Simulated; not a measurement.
**NaAlSi: frozen-core PAW against all-electron methods**

```
Na Al Si
1.0
     4.13500    0.00000    0.00000
     0.00000    4.13500    0.00000
     0.00000    0.00000    7.37900
Na Al Si
2 2 2
Cartesian
  2.0675 0.0000 4.5897
  0.0000 2.0675 2.7893
  0.0000 0.0000 0.0000
  2.0675 2.0675 0.0000
  2.0675 0.0000 1.6455
  0.0000 2.0675 5.7335
```

Atoms are numbered in the order listed.

The cell is COD entry 7221265, as deposited and not checked against the literature; nothing was relaxed.

Levels of theory: DFT, PBE, PAW with the program's default frozen-core files, scalar-relativistic; DFT, PBE, all-electron PAW with datasets made for the crystal, scalar-relativistic; DFT, PBE, all-electron LAPW, scalar-relativistic.

For PAW: a Γ-centred 8×8×5 k mesh, Fermi–Dirac smearing of 0.03 eV, cutoff 420 eV, no spin polarisation. The crystal-made all-electron datasets (AE datasets) take a cutoff of 160 eV at this cell. LAPW targets a basis error of 1 meV/atom. The runs share mesh, smearing and spin set-up. Plane-wave (PAW) pressures include the program's estimate of the Pulay term.

Stress and pressure are positive in compression.

Levels count from the Fermi level.

```
                      quantity     PAW  AE datasets    LAPW
                pressure (GPa)   -1.49        -1.49   -1.48
               stress xx (GPa)   -0.97        -0.96   -0.96
               stress zz (GPa)   -2.54        -2.54   -2.53
        force on Na1, z (eV/Å)   0.345        0.345   0.345
        force on Si5, z (eV/Å)  -0.995       -0.996  -0.996
highest filled level at Γ (eV)  -0.553       -0.553  -0.553
  lowest empty level at Γ (eV)   0.062        0.063   0.063
highest filled level at Z (eV)  -0.100       -0.100  -0.100
  lowest empty level at Z (eV)   0.307        0.309   0.309
highest filled level at X (eV)  -0.876       -0.877  -0.877
  lowest empty level at X (eV)   1.527        1.528   1.528
```

PAW's pressure differs from the LAPW value by about 0.01 GPa or less. Datasets made for the crystal and LAPW share parts of one code, so their agreement isn't an independent check.

Run times: 3 timed runs behind this (inputs of 6 atoms) needed 12 to 28 s of wall time each, on 2 threads of Arm Neoverse V2. Launch command: `dft run input.yaml --threads 2 --pin off --max-ram 6144MiB --backend cpu --events-out ev --progress --plain --runs-dir out`. The hosts were shared, and the program was a development build.
